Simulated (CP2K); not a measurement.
Wanted: the native input for a CP2K 2026.2 run.

```
Task                                : single point
Functional                          : PBE
Potentials or basis                 : POTENTIAL_UZH C GTH-PBE-q4; TZVP-MOLOPT-PBE-GTH basis
Density cutoff                      : 6803 eV
k mesh                              : 13 × 13 × 13
Occupations                         : fermi-dirac, width 0.05 eV
Spin                                : no spin polarisation
SCF solver                          : diagonalisation with k points
Quickstep method                    : GAPW
EPS_DEFAULT                         : 1.0E-10
EPS_SCF                             : 1.0E-6
MAX_SCF                             : 100
SCF_GUESS                           : ATOMIC
k points reduced by the point group : yes
Mesh centred on Gamma               : yes
CHOLESKY                            : OFF
EPS_EIGVAL                          : 1.0E-7
MIXING METHOD                       : BROYDEN_MIXING
MIXING ALPHA                        : 0.4
NBUFFER                             : 8
NGRIDS                              : 5
Basis sets                          : C TZVP-MOLOPT-PBE-GTH-q4
Potentials                          : C GTH-PBE-q4 of POTENTIAL_UZH
ADDED_MOS                           : [10]
REL_CUTOFF (Ry)                     : 60 Ry
MIXING BETA (1/bohr)                : 1.5 1/bohr
CUTOFF of the grids                 : 500 Ry
```

C:

```
C
1.0
     2.52207    0.00000    0.00000
     1.26103    2.18417    0.00000
     1.26103    0.72806    2.05926
C
2
Direct
  0.75860 0.74221 0.76394
  0.50798 0.50301 0.52283
```

This isn't the form of C at room conditions, which is graphite.

The cell isn't the ideal one: atoms moved at random, drawn with an rms of 0.05 Å.

These files were run (other wordings do the same):

c_scf.inp

```
&GLOBAL
  PROJECT c_scf
  RUN_TYPE ENERGY_FORCE
  PRINT_LEVEL LOW
&END GLOBAL
&FORCE_EVAL
  METHOD QS
  STRESS_TENSOR ANALYTICAL
  &DFT
    BASIS_SET_FILE_NAME BASIS_MOLOPT_UZH
    POTENTIAL_FILE_NAME POTENTIAL_UZH
    &MGRID
      CUTOFF 500
      REL_CUTOFF 60
      NGRIDS 5
    &END MGRID
    &QS
      METHOD GAPW
      EPS_DEFAULT 1.0E-10
    &END QS
    &KPOINTS
      SCHEME MONKHORST-PACK 13 13 13
      GAMMA_CENTERED T
      SYMMETRY T
      SYMMETRY_BACKEND SPGLIB
    &END KPOINTS
    &SCF
      SCF_GUESS ATOMIC
      EPS_SCF 1.0E-6
      MAX_SCF 100
      ADDED_MOS 10
      CHOLESKY OFF
      EPS_EIGVAL 1.0E-7
      &DIAGONALIZATION ON
        ALGORITHM STANDARD
      &END DIAGONALIZATION
      &MIXING ON
        METHOD BROYDEN_MIXING
        ALPHA 0.4
        BETA 1.5
        NBUFFER 8
      &END MIXING
      &SMEAR ON
        METHOD FERMI_DIRAC
        ELECTRONIC_TEMPERATURE 580.23
      &END SMEAR
    &END SCF
    &XC
      &XC_FUNCTIONAL PBE
      &END XC_FUNCTIONAL
    &END XC
    &PRINT
      &KPOINTS ON
      &END KPOINTS
      &MULLIKEN ON
      &END MULLIKEN
      &MO ON
        ENERGIES T
        OCCUPATION_NUMBERS T
        &EACH
          QS_SCF 0
        &END EACH
        ADD_LAST NUMERIC
      &END MO
      &LOWDIN ON
      &END LOWDIN
      &HIRSHFELD ON
        SHAPE_FUNCTION DENSITY
      &END HIRSHFELD
      &E_DENSITY_CUBE ON
        STRIDE 2
      &END E_DENSITY_CUBE
      &V_HARTREE_CUBE ON
        STRIDE 2
      &END V_HARTREE_CUBE
    &END PRINT
  &END DFT
  &SUBSYS
    &CELL
      ABC 2.5220660407 2.5220660408 2.5220660407
      ALPHA_BETA_GAMMA 59.9999999986 59.9999999991 59.9999999994
      PERIODIC XYZ
    &END CELL
    &COORD
      SCALED
      C   0.7586040000 0.7422130000 0.7639440000
      C   0.5079780000 0.5030100000 0.5228340000
    &END COORD
    &KIND C
      BASIS_SET TZVP-MOLOPT-PBE-GTH-q4
      POTENTIAL GTH-PBE-q4
      LEBEDEV_GRID 110
      RADIAL_GRID 80
    &END KIND
    &PRINT
      &ATOMIC_COORDINATES ON
      &END ATOMIC_COORDINATES
      &CELL ON
      &END CELL
      &SYMMETRY ON
      &END SYMMETRY
    &END PRINT
  &END SUBSYS
  &PRINT
    &FORCES ON
    &END FORCES
    &STRESS_TENSOR ON
    &END STRESS_TENSOR
  &END PRINT
&END FORCE_EVAL
```

Potentials or basis: POTENTIAL_UZH C GTH-PBE-q4; TZVP-MOLOPT-PBE-GTH basis.

Launch:

```console
$ OMP_NUM_THREADS=1 cp2k.psmp -i c_scf.inp -o c_scf.out
```

Results of the run:

The pressure is 4.4 GPa, the largest force is 1.684 eV/Å and the band gap on the k mesh is 3.95 eV, indirect (least direct gap 4.64 eV).

Caveat: an odd mesh through Γ misses points on the zone boundary, where band edges often lie; the basis of atomic orbitals isn't converged, which shifts pressures, moduli and gaps.

Run time: 2.2 min on 1 thread of Arm Neoverse V2 (shared host), peak memory 0.32 GiB.
